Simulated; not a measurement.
Input file:

```yaml
crystal:
  lattice:
    - [4.032, 0.0, 0.0]
    - [0.0, 4.032, 0.0]
    - [0.0, 0.0, 4.032]
  atoms:
    - { symbol: Sr, position: [0.0, 0.0, 0.0] }
    - { symbol: Tl, position: [0.5, 0.5, 0.5] }
basis:
  ecutwfc: 420
kpoints:
  mp_grid: { grid: [10, 10, 10] }
hamiltonian:
  xc: pbesol
scf:
  occupations: { method: gaussian, width: 0.1 }
output:
  forces: true
  stress: true
  eigenvalues: true
  populations: true
```

Launched with
```bash
dft run input.yaml --threads 1 --pin off --max-ram 2560MiB --backend cpu --events-out ev --progress --plain --runs-dir out
```

Computed with DFT PBEsol, scalar-relativistic, plane waves, PAW.

Abridged output (final results; tables in files aren't shown):

```
SCF 1 converged in 6 iterations: F = -14788.844955 eV  dr2 = 3.38e-8
SCF converged after 6 iterations
Free energy (F): -14788.844955 eV
Harris-Foulkes:  -14788.844955 eV  (|F-HF|=1.95e-8)
Internal energy: -14788.843130 eV  (E = F + TS)
E sigma→0 (E₀):  -14788.844043 eV
Entropy (-TS):   -0.001825 eV (-0.913 meV/atom)
Fermi energy:    8.914186 eV
--- Per-component energies (eV) ---
  E_band       = -102.463696
  E_kinetic    = 578.812944
  E_local      = -1600.540331  (includes V_loc(G=0)·N_el)
  E_nonlocal   = 522.081291
  E_hartree    = 508.530468
  E_xc         = -399.918923
  E_vxc        = -303.243118  (∫ρ·V_xc dr)
  E_paw        = -12662.780420  (= ΣΔE_a)
  E_vpaw       = -316.641519  (= ΣTr[D̂ρ^β])
  E_aug_tail   = 0.000033  (compensation charges beyond the density's cutoff)
  E_ewald      = -1735.200804
  E_core_change = 0.172612  (= ΣΔE_core)
  E_smearing   = -0.001825  (= −TS)
--- Forces (eV/Å), atoms counted from 1 ---
  atom   1  Sr     0.00000000     0.00000000     0.00000000
  atom   2  Tl     0.00000000     0.00000000     0.00000000
--- Stress (GPa, compression-positive) ---
       -0.231637       0.000000       0.000000
        0.000000      -0.231637       0.000000
        0.000000       0.000000      -0.231637
  P = ⅓ Tr σ = -0.2316 GPa (-2.316 kbar)
--- Band table (eV; the first three rows and the last of 56) ---
  k-point 0: bands = ["-26.7813", "-8.7521", "-8.7521", "-8.7521", "-2.5320", "-2.5320", "-2.4115", "-2.4115", "-2.4115", "1.0006", "10.1339", "10.1339", "11.7686", "11.7686", "11.7686", "13.2965"]
  k-point 1: bands = ["-26.7802", "-8.7753", "-8.7508", "-8.7508", "-2.5303", "-2.5167", "-2.4137", "-2.4137", "-2.4106", "1.1019", "9.7088", "10.1645", "11.4838", "11.5902", "11.5902", "14.0058"]
  k-point 2: bands = ["-26.7774", "-8.8352", "-8.7474", "-8.7474", "-2.5261", "-2.4768", "-2.4193", "-2.4193", "-2.4084", "1.3931", "8.5480", "10.2486", "11.2172", "11.2172", "11.7889", "14.0031"]
  k-point 55: bands = ["-26.7484", "-8.9202", "-8.9202", "-8.9202", "-2.4672", "-2.4672", "-2.4672", "-2.2788", "-2.2788", "4.2122", "7.4512", "7.4512", "7.4512", "13.2304", "13.2304", "13.2304"]
--- Löwdin populations: 2 sites ---
  site symbol q [e]
     0     Sr      8.3745
     1     Tl     14.3978
  spilling = 0.009900 (of n_electrons = 23.000000)
```

The run converged.

Time: 3.9 s on 1 thread of Arm Neoverse V2, with other jobs on the host, peak memory 0.34 GiB.

Spin–orbit coupling is left out, which can shift energies with elements as heavy as these.